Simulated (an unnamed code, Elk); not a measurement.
## Bands of SnS2

```
Sn S
1.0
     3.59830    0.00000    0.00000
    -1.79915    3.11622    0.00000
     0.00000    0.00000    5.49400
Sn S
1 2
Cartesian
  0.0000 0.0000 0.0000
  1.7992 1.0387 1.4499
  0.0000 2.0775 4.0441
```

Atom numbers follow the list: Sn1, S2, S3.

The conventional cell has a = 3.598 Å, b = 3.598 Å, c = 5.494 Å, α = 90.00°, β = 90.00°, γ = 120.00°. Sn (atom 1) has 6 S at 2.53 Å as nearest neighbours. Around S (atom 2) lie 3 Sn at 2.53 Å.

The cell comes from COD entry 7038081, which wasn't checked; take it as a given geometry.

Spin–orbit coupling is left out, though it moves levels of the heavy atoms by tenths of an eV or more.

The calculation used DFT, TB-mBJ exchange potential with LDA correlation, all-electron APW+lo, Dirac cores, scalar-relativistic bands (Elk 11.2.3 with local patches).

Settings: a Γ-centred 9×9×5 k mesh, Fermi–Dirac smearing of 0.0272 eV, R·Kmax = 8 on the mean sphere radius, lmax = 10, no spin polarisation; local orbitals for empty d or f shells were added to the species files; the unnamed code's LAPW agrees with Elk's plain run of this crystal within 0.15 eV in the gap (where the two part, Elk's levels and gaps are left out).

Points in fractions of the reciprocal vectors of this cell: Γ (0, 0, 0), M (0.5, 0, 0), K (0.333, 0.333, 0), A (0, 0, 0.5), L (0.5, 0, 0.5), H (0.333, 0.333, 0.5). The path joins them by straight lines in the order Γ–M–K–Γ–A–L–H–A–L; legs that retrace an earlier one aren't tabulated. Energies are in eV from the top of the valence band.

Problem. Is there a gap?

Solution. 1.89 eV.

Problem. List the levels between -14 and 8 eV at the symmetry points.

Solution. 
Γ: -12.18, -6.00, -1.09 (×2), -0.90 (×2), 0.00, 2.70, 4.10, 5.88 (×2)
M: -12.52, -11.72, -6.91, -4.60, -3.34, -3.09, -1.57, -0.63, 2.20, 4.92, 5.93, 6.21
K: -11.89 (×2), -7.33, -3.74 (×2), -3.52, -2.08 (×2), 2.16, 7.61 (×2)
A: -12.83, -4.20, -2.54, -1.25 (×2), -0.65 (×2), 3.85, 4.33, 5.37 (×2)
L: -12.34, -11.85, -7.21, -5.36, -2.78, -1.92, -1.23, -1.19, 2.06, 5.08, 5.78, 6.61, 7.60
H: -11.85 (×2), -7.16, -4.62 (×2), -4.13, -0.50 (×2), 3.71, 5.69 (×2), 7.39

Problem. What is the character of the state at the top of the valence band on the path?

Solution. S p 62 %, Sn p 3 %, S s 3 % inside the spheres, with 31 % between them (or in higher l).

Problem. What is the character of the state at the bottom of the conduction band on the path?

Solution. S p 29 %, Sn s 26 %, S s 3 % inside the spheres, with 37 % between them (or in higher l).

Wall times with 3 atoms in the input: unnamed code, 45 s on one thread (processor not recorded). The unnamed code was a development build.
